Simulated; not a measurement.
Sensitivity of the gradients in B₅H₉ to the input

Cell: an entry of the Crystallography Open Database (COD), taken as it stands.

Space group I4mm (No. 107); a = 7.1600, c = 5.3800 Å.

```csv
site,Wyckoff,site symmetry,x,y,z
B1,2a,4mm,0.0000,0.0000,0.2020
B2,8d,.m.,0.1750,0.0000,0.0000
H6,8d,.m.,0.8280,0.5000,0.5920
H10,2a,4mm,0.0000,0.0000,0.4270
H11,8c,..m,0.1360,0.1360,0.8350
```

One atom of each set is listed; the run and its k-mesh use a cell of 14 atoms with edges of 5.73, 5.73, 5.73 Å.

Reference run. Computed with an electronic-structure code: DFT, PBE, plane waves and PAW, scalar-relativistic, 420 eV cutoff, Γ-centred 7×7×7 k-points, Fermi–Dirac smearing 0.05 eV.

Question: The input is changed as follows: `kpoints.mp_grid.shift`: not typed → [0.5, 0.5, 0.5]; `scf.eigensolver.kind`: not typed → davidson; `scf.occupations.width`: 0.05 → not typed; `scf.occupations.method`: fermi_dirac → tetrahedron_uncorrected. What happens to V_zz (10²¹ V/m²) and η?

Answer: 

| site | V_zz reference | η reference | V_zz changed | η changed |
| --- | --- | --- | --- | --- |
| B1 | -0.24 | 0.00 | -0.24 | 0.00 |
| B2 | -1.90 | 0.55 | -1.90 | 0.55 |
| H6 | 1.89 | 0.08 | 1.89 | 0.08 |
| H10 | 1.91 | 0.00 | 1.91 | 0.00 |
| H11 | -0.96 | 0.07 | -0.96 | 0.07 |

All printed values agree. The gap of 4.4 eV is far wider than the smearing, so the levels stay full or empty whatever the smearing's form; with a small gap this would fail. SCF iterations: 7 and 6. New warnings: band table not solved further.

On the reference run: The largest force is 1.0 eV/Å, so the atoms aren't at the calculated equilibrium and relaxing them would move these values.

Run times: of two timed runs behind this (inputs of 14 atoms), the shorter needed 19 s of wall time and the longer 21 s, on one thread of Arm Neoverse V1. Launch command: `dft run input.yaml --threads 1 --pin off --max-ram 2560MiB --backend cpu --events-out ev --progress --plain --runs-dir out`. The hosts were shared, so the times are rough. The program was a development build.
